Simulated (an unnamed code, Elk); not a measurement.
## Core levels of YSb

```
CELL_PARAMETERS angstrom
0.00000 3.10579 3.10579
3.10579 0.00000 3.10579
3.10579 3.10579 0.00000
ATOMIC_POSITIONS crystal
Y 0.50000 0.50000 0.50000
Sb 0.00000 0.00000 0.00000
```

Atoms are numbered in the order listed.

Conventional cell: a = 6.212 Å, b = 6.212 Å, c = 6.212 Å, α = 90.00°, β = 90.00°, γ = 90.00°. Around Y (atom 1) lie 6 Sb at 3.11 Å. Sb (atom 2) is surrounded by 6 Y at 3.11 Å.

Structure from Materials Project entry mp-215 (possibly hypothetical), not relaxed further.

All numbers below come from DFT, PBE, all-electron APW+lo, Dirac cores, scalar-relativistic bands in Elk 11.2.3 with local patches.

Settings: a Γ-centred 9×9×9 k mesh, Fermi–Dirac smearing of 0.0544 eV, R·Kmax = 8 on the mean sphere radius, lmax = 10, no spin polarisation; the unnamed code's LAPW agrees with Elk's plain run of this crystal in finding no gap (where the two part, Elk's levels and gaps are left out).

Levels are Kohn–Sham eigenvalues in eV below the Fermi level. Cores are solved by the Dirac equation on point nuclei, without Breit or QED terms; the bands are scalar-relativistic. These are initial-state values: measured binding energies are usually larger (except deep s levels of the heaviest atoms), while splittings and shifts carry over better.

Y1 (sphere radius 2.60 bohr, 36.73 e inside): 1s 16855.5, 2s 2305.1, 2p1/2 2103.7, 2p3/2 2027.0, 3s 363.76, 3p1/2 289.68, 3p3/2 277.68, 3d3/2 147.37, 3d5/2 145.22

Q: List the core levels of Sb2.

A: 1s 30279.7, 2s 4601.6, 2p1/2 4304.4, 2p3/2 4052.6, 3s 897.73, 3p1/2 776.32, 3p3/2 729.85, 3d3/2 515.55, 3d5/2 505.90, 4s 143.17, 4p1/2 102.13, 4p3/2 93.54.

Q: What are the spin–orbit splittings of the core shells of Sb2?

A: 2p 251.8 eV, 3p 46.5 eV, 3d 9.6 eV, 4p 8.6 eV.

Wall time with 2 atoms in the input: unnamed code, 23 s, on one thread (processor not recorded). Time covers all that its run computed. The unnamed code was a development build.
